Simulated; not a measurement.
# TlBr under changes of volume

One of the cells (31.522 Å³/atom); the others are scaled copies at fixed shape and fractional positions:

```
Tl Br
1.0
     3.98000    0.00000    0.00000
     0.00000    3.98000    0.00000
     0.00000    0.00000    3.98000
Tl Br
1 1
Direct
  0.00000 0.00000 0.00000
  0.50000 0.50000 0.50000
```

| Item | Value |
| --- | --- |
| Program | unnamed code |
| Functional | r2SCAN |
| Potentials or basis | built-in PAW |
| Cutoff | 500 eV (not typed: the program's choice for these potentials) |
| k mesh | 7 × 7 × 7 |
| Occupations | fermi-dirac, width 0.05 eV |
| Spin | no spin polarisation |

```tsv
volume (Å³/atom)	energy over the lowest point (meV/atom)	pressure (GPa)	gap on the mesh (eV)
29.631	?	?	?
30.262	7.22	1.5	2.64
30.892	2.58	0.9	2.67
31.522	0.26	0.3	2.70
32.153	0.00	-0.2	2.73
32.783	1.58	-0.6	2.76
33.414	4.77	-1.0	2.79
```

Problem. What does the run at 29.631 Å³/atom give?

Solution. Energy over the lowest point 14.48 meV/atom; pressure 2.2 GPa; gap on the mesh 2.61 eV.

Worked out: A Birch-Murnaghan fit of order 3 (a polynomial in V^(-2/3)) to the other rows has its minimum at 31.92 Å³/atom with B0 = V·E''(V) = 25 GPa and B' = 5.1. It gives 14.50 meV/atom at 29.631 Å³/atom, against the run's 14.48, and -dE/dV = 2.2 GPa, against 2.2. A straight line through the other rows of the gap, of slope 1.51 eV per unit of ln V (its deformation potential), extrapolates to 2.61 eV, against the run's 2.61.

Energies are extrapolated to zero smearing.

Caveats: odd divisions of the mesh miss points on the zone boundary, where band edges often lie, so the gap on the mesh can be too wide; spin-orbit coupling is left out, which as a rule narrows the gap of such compounds by several tenths of an eV; the PAW data sets come from PBE, with cores solved anew for the run's functional, which leaves a small shift of forces and pressure.

A mesh can miss the band edges.

Timing: 7 timed runs behind this (r2SCAN single point; inputs of 2 atoms) took 1.1 to 1.4 s of wall time each (median 1.1 s), on 2 threads of Intel Xeon Platinum 8488C (Sapphire Rapids). Launch command: `dft run input.yaml --threads 2 --pin off --max-ram 5632MiB --backend cpu --events-out ev --progress --plain --runs-dir out`. The hosts were shared with other jobs. The program was a development build.
